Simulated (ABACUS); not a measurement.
# CaF2 (Fluorite) (Fm-3m) in ABACUS: notebook

The runs below take CaF2 (Fluorite) through single point, relaxation of cell and atoms, with PBE.

All numbers are computed with ABACUS 3.10.1; they aren't measurements. Logs are shortened: lines on timing, memory, paths and dates and some standing lists are left out, and cuts for length are marked.

## Step 1: The crystal as given

The structure is cubic, space group Fm-3m (No. 225). The conventional cell has a = 5.462 Å, b = 5.462 Å, c = 5.462 Å, α = 90.00°, β = 90.00°, γ = 90.00°. Ca (site symmetry m-3m) is surrounded by 8 F at 2.37 Å. F (site symmetry -43m) has 4 Ca at 2.37 Å as nearest neighbours.

## Step 2: Single point, PBE

run_abacus.py reads:

```python
"""ABACUS run from a structure file: ASE reads it, the script writes STRU, KPT and INPUT."""
import re
import subprocess
from ase.io import read
from ase.units import Bohr

atoms = read("CaF2.xyz")
atoms = atoms[(-atoms.numbers).argsort(kind="stable")]  # ABACUS lists atoms element by element
pseudo = {'Ca': 'Ca.upf', 'F': 'F.upf'}
orbital = {}
magmoms = None
kmesh = [6, 6, 6]
params = {
    'suffix': 'CaF2',
    'calculation': 'scf',
    'basis_type': 'pw',
    'pseudo_dir': './',
    'symmetry': 1,
    'dft_functional': 'pbe',
    'ecutwfc': 84,
    'pseudo_rcut': 10,
    'nspin': 1,
    'nbands': 22,
    'ks_solver': 'dav',
    'smearing_method': 'fd',
    'smearing_sigma': 0.00367493,
    'scf_thr': 1e-08,
    'scf_nmax': 100,
    'mixing_type': 'broyden',
    'mixing_beta': 0.7,
    'cal_force': 1,
    'cal_stress': 1,
    'out_chg': 1,
    'kpar': 4,
}

symbols = atoms.get_chemical_symbols()
elements = list(dict.fromkeys(symbols))
lines = ["ATOMIC_SPECIES"] + [f"{e} {atoms.get_masses()[symbols.index(e)]:.4f} {pseudo[e]}" for e in elements]
if orbital:
    lines += ["", "NUMERICAL_ORBITAL"] + [orbital[e] for e in elements]
lines += ["", "LATTICE_CONSTANT", f"{1 / Bohr:.10f}", "", "LATTICE_VECTORS"]
lines += [" ".join(f"{x:.10f}" for x in v) for v in atoms.cell]
lines += ["", "ATOMIC_POSITIONS", "Direct"]
for e in elements:
    lines += ["", e, "0.0", str(symbols.count(e))]
    for i, p in enumerate(atoms.get_scaled_positions(wrap=False)):
        if symbols[i] == e:
            mag = "" if magmoms is None else " mag " + " ".join(str(x) for x in (magmoms[i] if isinstance(magmoms[i], list) else [magmoms[i]]))
            lines.append(" ".join(f"{x:.10f}" for x in p) + " 1 1 1" + mag)
open("STRU", "w").write("\n".join(lines) + "\n")
open("KPT", "w").write("K_POINTS\n0\nGamma\n%d %d %d 0 0 0\n" % tuple(kmesh))
open("INPUT", "w").write("INPUT_PARAMETERS\n" + "".join(f"{k:<20s}{v}\n" for k, v in params.items()))

done = subprocess.run(['mpirun', '-np', '4', 'abacus'])
if done.returncode:
    raise SystemExit(done.returncode)
log = open("OUT.CaF2/running_scf.log").read()
print("final energy (eV):", re.findall(r"FINAL_ETOT_IS (\S+)", log))
```

CaF2.xyz reads:

```xyz
3
Lattice="0.0000000000 2.7310000000 2.7310000000 2.7310000000 0.0000000000 2.7310000000 2.7310000000 2.7310000000 0.0000000000" Properties=species:S:1:pos:R:3 pbc="T T T"
Ca     0.0000000000      0.0000000000      0.0000000000
F      4.0965000000      4.0965000000      4.0965000000
F      1.3655000000      1.3655000000      1.3655000000
```

Potentials or basis: PseudoDojo NC SR 0.5 PBE stringent, plane waves.

Started as:

```sh
> OMP_NUM_THREADS=1 python run_abacus.py > log
```

running log:

```text
ABACUS v3.10.1

               Atomic-orbital Based Ab-initio Computation at UStc

 ------------------------------------------------------------------------------------

 READING GENERAL INFORMATION
                           global_out_dir = OUT.CaF2/
                           global_in_card = INPUT
                               pseudo_dir = ./
                              orbital_dir =
                                    DSIZE = 4
                                    GSIZE = 1

 READING UNITCELL INFORMATION
                                    ntype = 2
                  lattice constant (Bohr) = 1.88973
              lattice constant (Angstrom) = 1

 READING ATOM TYPE 1
                               atom label = Ca
                      L=0, number of zeta = 1
                      L=1, number of zeta = 1
                      L=2, number of zeta = 1
             number of atom for this type = 1

 READING ATOM TYPE 2
                               atom label = F
                      L=0, number of zeta = 1
                      L=1, number of zeta = 1
                      L=2, number of zeta = 1
             number of atom for this type = 2

                        TOTAL ATOM NUMBER = 3
DIRECT COORDINATES
    atom                   x                   y                   z     mag                  vx                  vy                  vz
taud_Ca1            0.0000000000        0.0000000000        0.0000000000  0.0000        0.0000000000        0.0000000000        0.0000000000
taud_F1            0.7500000000        0.7500000000        0.7500000000  0.0000        0.0000000000        0.0000000000        0.0000000000
taud_F2            0.2500000000        0.2500000000        0.2500000000  0.0000        0.0000000000        0.0000000000        0.0000000000

                          Volume (Bohr^3) = 274.911
                             Volume (A^3) = 40.7375

 Lattice vectors: (Cartesian coordinate: in unit of a_0)
                   +0              +2.731              +2.731
               +2.731                  +0              +2.731
               +2.731              +2.731                  +0
 Reciprocal vectors: (Cartesian coordinate: in unit of 2 pi/a_0)
            -0.183083           +0.183083           +0.183083
            +0.183083           -0.183083           +0.183083
            +0.183083           +0.183083           -0.183083
 The esolver type has been set to : ksdft_pw

                PAO radial cut off (Bohr) = 10

 Read in pseudopotential file is Ca.upf
                     pseudopotential type = NC
          exchange-correlation functional = PBE
                 nonlocal core correction = 1
                        valence electrons = 10
                                     lmax = 2
                           number of zeta = 3
                     number of projectors = 6
                           L of projector = 0
                           L of projector = 0
                           L of projector = 1
                           L of projector = 1
                           L of projector = 2
                           L of projector = 2
                PAO radial cut off (Bohr) = 10

 Read in pseudopotential file is F.upf
                     pseudopotential type = NC
          exchange-correlation functional = PBE
                 nonlocal core correction = 1
                        valence electrons = 7
                                     lmax = 2
                           number of zeta = 2
                     number of projectors = 5
                           L of projector = 0
                           L of projector = 0
                           L of projector = 1
                           L of projector = 1
                           L of projector = 2
     initial pseudo atomic orbital number = 13

 SETUP THE ELECTRONS NUMBER
            electron number of element Ca = 10
      total electron number of element Ca = 10
             electron number of element F = 7
       total electron number of element F = 14
            AUTOSET number of electrons:  = 24
                           occupied bands = 12
                                   NBANDS = 22
                                   NLOCAL = 27

%%%%%%%%%%%%%%%%%%%%%%%%%%%%%%%%%%%%%%%%%%%%%%%%%%%%%%%%%%%%%%%%%%%%%%%%%%%%%%%%%%%%%%%%%%%%%%%%%%%%%%%%%%
 Warning: the number of valence electrons in pseudopotential > 2 for Ca: [Ar] 4s2
 Pseudopotentials with additional electrons can yield (more) accurate outcomes, but may be less efficient.
 If you're confident that your chosen pseudopotential is appropriate, you can safely ignore this warning.
%%%%%%%%%%%%%%%%%%%%%%%%%%%%%%%%%%%%%%%%%%%%%%%%%%%%%%%%%%%%%%%%%%%%%%%%%%%%%%%%%%%%%%%%%%%%%%%%%%%%%%%%%%

 SETUP THE PLANE WAVE BASIS
 energy cutoff for charge/potential (unit:Ry) = 336
            fft grid for charge/potential = [ 45, 45, 45 ]
                        fft grid division = [ 1, 1, 1 ]
        big fft grid for charge/potential = [ 45, 45, 45 ]
                                     nbxx = 91125
                                     nrxx = 91125
[... 43 lines left out ...]
Original cell was already a primitive cell.
                        ROTATION MATRICES = 48
              PURE POINT GROUP OPERATIONS = 48
                   SPACE GROUP OPERATIONS = 48
                              POINT GROUP = O_h
               POINT GROUP IN SPACE GROUP = O_h

 SETUP K-POINTS
                                    nspin = 1
                   Input type of k points = Monkhorst-Pack(Gamma)
                                   nkstot = 216
                       right hand lattice = 1
(for reciprocal lattice: )
                             BRAVAIS TYPE = 2
                     BRAVAIS LATTICE NAME = 02. Cubic I (body-centered)
                                    ibrav = 2
                       right hand lattice = 1
(for k-lattice: )
                             BRAVAIS TYPE = 2
                     BRAVAIS LATTICE NAME = 02. Cubic I (body-centered)
                                    ibrav = 2
                       right hand lattice = 1
                        ROTATION MATRICES = 48
                               nkstot_ibz = 16
K-POINTS REDUCTION ACCORDING TO SYMMETRY
     IBZ    DIRECT_X    DIRECT_Y    DIRECT_Z  WEIGHT  ibz2bz
       1  0.00000000  0.00000000  0.00000000  0.0046       0
       2  0.16666667  0.16666667  0.16666667  0.0370       1
       3  0.33333333  0.33333333  0.33333333  0.0370       2
       4  0.50000000  0.50000000  0.50000000  0.0185       3
       5  0.16666667  0.16666667  0.00000000  0.0278       7
       6  0.33333333  0.33333333  0.16666667  0.1111       8
[... 8 lines left out ...]
      15  0.50000000  0.33333333 -0.33333333  0.1111      52
      16  0.50000000  0.33333333 -0.16666667  0.0556      58

                               nkstot now = 16
[... K-POINTS DIRECT COORDINATES: 16 rows ...]

           k-point number in this process = 4
       minimum distributed K point number = 4
[... stars of the k points ...]

[... K-POINTS CARTESIAN COORDINATES: 4 rows ...]

[... K-POINTS DIRECT COORDINATES: 4 rows ...]

 SETUP PLANE WAVES FOR WAVE FUNCTIONS
     energy cutoff for wavefunc (unit:Ry) = 84
              fft grid for wave functions = [ 45, 45, 45 ]
                    number of plane waves = 4279
                         number of sticks = 349

 PARALLEL PW FOR WAVE FUNCTIONS
     PROC   COLUMNS(POT)             PW
        1            349           4279
 --------------- sum -------------------
        1            349           4279

 SETUP NONLOCAL PSEUDOPOTENTIALS IN PLANE WAVE BASIS
 Ca non-local projectors:
 projector 1 L=0
 projector 2 L=0
 projector 3 L=1
 projector 4 L=1
 projector 5 L=2
 projector 6 L=2
 F non-local projectors:
 projector 1 L=0
 projector 2 L=0
 projector 3 L=1
 projector 4 L=1
 projector 5 L=2
      TOTAL NUMBER OF NONLOCAL PROJECTORS = 44

 Init Non-Local PseudoPotential table :
 Init Non-Local-Pseudopotential done.

                                     npwx = 3593

 Make real space PAO into reciprocal space.
       max mesh points in Pseudopotential = 1001
     dq(describe PAO in reciprocal space) = 0.01
                                    max q = 1104

 number of pseudo atomic orbitals for Ca is 3
WARNING: norm of atomic wavefunction # 3 of atomic type Ca is 0.998766, renormalized

 number of pseudo atomic orbitals for F is 2

 -------------------------------------------
 SELF-CONSISTENT
 -------------------------------------------
                                 init_chg = atomic

 PW ALGORITHM --------------- ION=   1  ELEC=   1--------------------------------

 Density error is 0.324623289655
                          Error Threshold = 0.01
----------------------------------------------------------
     Energy           Rydberg                 eV
----------------------------------------------------------
 E_KohnSham     -176.4473307273      -2400.6890947821
 E_Harris       -171.9084319570      -2338.9342088607
 E_Fermi        0.2830535172         3.8511406726
----------------------------------------------------------
[... 63 lines left out ...]
 Density error is 9.79871199901e-09
                          Error Threshold = 6.88087778528e-09
----------------------------------------------------------
     Energy           Rydberg                 eV
----------------------------------------------------------
 E_KohnSham     -176.5710527194      -2402.3724188423
 E_KS(sigma->0) -176.5710527194      -2402.3724188423
 E_Harris       -176.5708707749      -2402.3699433600
 E_band         -13.5499632733       -184.3567082082
 E_one_elec     -64.3555104113       -875.6016392917
 E_Hartree      44.9158383876        611.1113325190
 E_xc           -37.0794034120       -504.4911648439
 E_Ewald        -120.0519772838      -1633.3909472256
 E_entropy(-TS) 0.0000000000         0.0000000000
 E_descf        0.0000000000         0.0000000000
 E_exx          0.0000000000         0.0000000000
 E_Fermi        0.5814045514         7.9104147422
----------------------------------------------------------

 charge density convergence is achieved
 final etot is -2402.3724188 eV
 EFERMI = 7.9104147422 eV

 STATE ENERGY(eV) AND OCCUPATIONS    NSPIN == 1
 1/4 kpoint (Cartesian) = 0.0000 0.0000 0.0000 (3527 pws)
       1       -32.6354     0.00925926
       2       -16.4566     0.00925926
       3       -15.6859     0.00925926
       4       -13.5663     0.00925926
       5       -13.5663     0.00925926
       6       -13.5663     0.00925926
[... 86 lines left out ...]
      21        23.2383        0.00000
      22        24.5175        0.00000

------------------------------------------------------------------------------------------
 TOTAL-FORCE (eV/Angstrom)
------------------------------------------------------------------------------------------
                       Ca1         0.0000000000         0.0000000000         0.0000000000
                        F1         0.0000000000         0.0000000000         0.0000000000
                        F2         0.0000000000         0.0000000000         0.0000000000
------------------------------------------------------------------------------------------

----------------------------------------------------------------
 TOTAL-STRESS (KBAR)
----------------------------------------------------------------
        18.7197490242        -0.0000000000         0.0000000000
        -0.0000000000        18.7197490242         0.0000000000
        -0.0000000000         0.0000000000        18.7197490242
----------------------------------------------------------------
 TOTAL-PRESSURE: 18.719749 KBAR

 --------------------------------------------
 !FINAL_ETOT_IS -2402.3724188422511361 eV
 --------------------------------------------
```

It took 6.1 s on 4 MPI ranks of Intel Xeon Platinum 8488C (Sapphire Rapids), shared host; peak memory 0.36 GiB.

Results:

```
Free energy            : -2402.3724 eV
Pressure               : 1.9 GPa
Band gap on the k mesh : 7.33 eV, indirect (least direct gap 7.58 eV)
```

A k mesh can miss the band edges. Expect the measured gap to be larger: semilocal functionals such as PBE lack the derivative discontinuity.

## Step 3: Relaxation of cell and atoms, PBE

run_abacus.py reads:

```python
"""Relaxation by an ASE optimiser with ABACUS as a small file-based calculator."""
import re
import subprocess
import numpy as np
from ase.calculators.calculator import Calculator, all_changes
from ase.filters import FrechetCellFilter
from ase.io import read
from ase.optimize import BFGS
from ase.stress import full_3x3_to_voigt_6_stress
from ase.units import Bohr, GPa

atoms = read("CaF2.cif")
atoms = atoms[(-atoms.numbers).argsort(kind="stable")]  # ABACUS lists atoms element by element
pseudo = {'Ca': 'Ca.upf', 'F': 'F.upf'}
orbital = {}
magmoms = None
kmesh = [6, 6, 6]
params = {
    'suffix': 'CaF2',
    'calculation': 'scf',
    'basis_type': 'pw',
    'pseudo_dir': './',
    'symmetry': 1,
    'dft_functional': 'pbe',
    'ecutwfc': 84,
    'pseudo_rcut': 10,
    'nspin': 1,
    'nbands': 16,
    'ks_solver': 'dav',
    'smearing_method': 'fd',
    'smearing_sigma': 0.00367493,
    'scf_thr': 1e-08,
    'scf_nmax': 100,
    'mixing_type': 'broyden',
    'mixing_beta': 0.7,
    'cal_force': 1,
    'cal_stress': 1,
    'kpar': 4,
}

def write_input(atoms):
    symbols = atoms.get_chemical_symbols()
    elements = list(dict.fromkeys(symbols))
    lines = ["ATOMIC_SPECIES"] + [f"{e} {atoms.get_masses()[symbols.index(e)]:.4f} {pseudo[e]}" for e in elements]
    if orbital:
        lines += ["", "NUMERICAL_ORBITAL"] + [orbital[e] for e in elements]
    lines += ["", "LATTICE_CONSTANT", f"{1 / Bohr:.10f}", "", "LATTICE_VECTORS"]
    lines += [" ".join(f"{x:.10f}" for x in v) for v in atoms.cell]
    lines += ["", "ATOMIC_POSITIONS", "Direct"]
    for e in elements:
        lines += ["", e, "0.0", str(symbols.count(e))]
        for i, p in enumerate(atoms.get_scaled_positions(wrap=False)):
            if symbols[i] == e:
                mag = "" if magmoms is None else " mag " + " ".join(str(x) for x in (magmoms[i] if isinstance(magmoms[i], list) else [magmoms[i]]))
                lines.append(" ".join(f"{x:.10f}" for x in p) + " 1 1 1" + mag)
    open("STRU", "w").write("\n".join(lines) + "\n")
    open("KPT", "w").write("K_POINTS\n0\nGamma\n%d %d %d 0 0 0\n" % tuple(kmesh))
    open("INPUT", "w").write("INPUT_PARAMETERS\n" + "".join(f"{k:<20s}{v}\n" for k, v in params.items()))

class Abacus(Calculator):
    implemented_properties = ["energy", "free_energy", "forces", "stress"]

    def calculate(self, atoms=None, properties=("energy",), system_changes=all_changes):
        super().calculate(atoms, properties, system_changes)
        write_input(self.atoms)
        subprocess.run(['mpirun', '-np', '4', 'abacus'], check=True)
        log = open("OUT.CaF2/running_scf.log").read()
        if "charge density convergence is achieved" not in log:
            raise RuntimeError("SCF not converged")
        rows = lambda title, n: np.array([l.split()[-3:] for l in log.split(title)[-1].split("\n")[2:2 + n]], float)
        energy = float(re.findall(r"FINAL_ETOT_IS (\S+)", log)[-1])
        stress = -rows("TOTAL-STRESS", 3) / 10 * GPa  # ABACUS prints kbar, compression positive
        self.results = dict(energy=energy, free_energy=energy, forces=rows("TOTAL-FORCE", len(self.atoms)), stress=full_3x3_to_voigt_6_stress(stress))

atoms.calc = Abacus()
opt = BFGS(FrechetCellFilter(atoms), logfile="opt.log", trajectory="relax.traj")
print("optimiser converged:", opt.run(fmax=0.01, steps=60))
```

CaF2.cif reads:

```cif
data_CaF2
_cell_length_a 3.86221724
_cell_length_b 3.86221724
_cell_length_c 3.86221724
_cell_angle_alpha 60.00000000
_cell_angle_beta 60.00000000
_cell_angle_gamma 60.00000000
_space_group_name_H-M_alt 'P1'
_space_group_name_Hall 'P 1'
_space_group_IT_number 1
loop_
_space_group_symop_operation_xyz
'x,y,z'
loop_
_atom_site_label
_atom_site_type_symbol
_atom_site_symmetry_multiplicity
_atom_site_Wyckoff_symbol
_atom_site_fract_x
_atom_site_fract_y
_atom_site_fract_z
_atom_site_occupancy
Ca1 Ca 1 a 0.0000000000 0.0000000000 0.0000000000 1
F1 F 1 a 0.7500000000 0.7500000000 0.7500000000 1
F2 F 1 a 0.2500000000 0.2500000000 0.2500000000 1
```

Potentials or basis: PseudoDojo NC SR 0.5 PBE stringent, plane waves.

Started as:

```sh
> OMP_NUM_THREADS=1 python run_abacus.py > log
```

Wall time 16 s (4 MPI ranks of Intel Xeon Platinum 8488C (Sapphire Rapids), shared host); peak memory 0.36 GiB.

The run converged. Its results:

```yaml
Free_energy: -2402.3779 eV
Relaxed_volume: 13.88 Å³/atom
Relaxed_cell: a = 3.891 Å, b = 3.891 Å, c = 3.891 Å, α = 60.00°, β = 60.00°, γ = 60.00°
Space_group_after_relaxing_to_0.05_Å: Fm-3m (No. 225)
Energy_gained_by_relaxing: 1.8 meV/atom
Ionic_steps: 3
Pressure_after_relaxing: 0.0 GPa
Band_gap_on_the_k_mesh: 7.20 eV, indirect (least direct gap 7.45 eV)
```

The path:
```
step  energy change (eV)  largest force (eV/Å)  pressure (GPa)  volume (Å³)
   1              0.0000                0.0000            1.87        40.74
   2             -0.0010                0.0000            1.68        40.83
   3             -0.0055                0.0000            0.04        41.65
```

Final structure:
```
CELL_PARAMETERS angstrom
3.89094 0.00000 0.00000
1.94547 3.36965 0.00000
1.94547 1.12322 3.17694
ATOMIC_POSITIONS crystal
Ca 0.00000 0.00000 0.00000
F 0.75000 0.75000 0.75000
F 0.25000 0.25000 0.25000
```

Levels at points of the mesh, in eV from the valence-band top:
| k point | band 10 | band 11 | band 12 | band 13 | band 14 | band 15 |
| --- | --- | --- | --- | --- | --- | --- |
| (0.00, 0.00, 0.00) | -0.25 | -0.25 | -0.25 | 7.20 | 9.10 | 9.10 |
| (0.50, 0.50, 0.50) | -1.20 | -0.82 | -0.82 | 9.30 | 9.30 | 9.62 |
| (0.50, 0.50, 0.00) | -0.35 | -0.35 | 0.00 | 8.08 | 9.41 | 9.97 |

A k mesh can miss the band edges. PBE usually gives volumes a little too large and moduli too small.
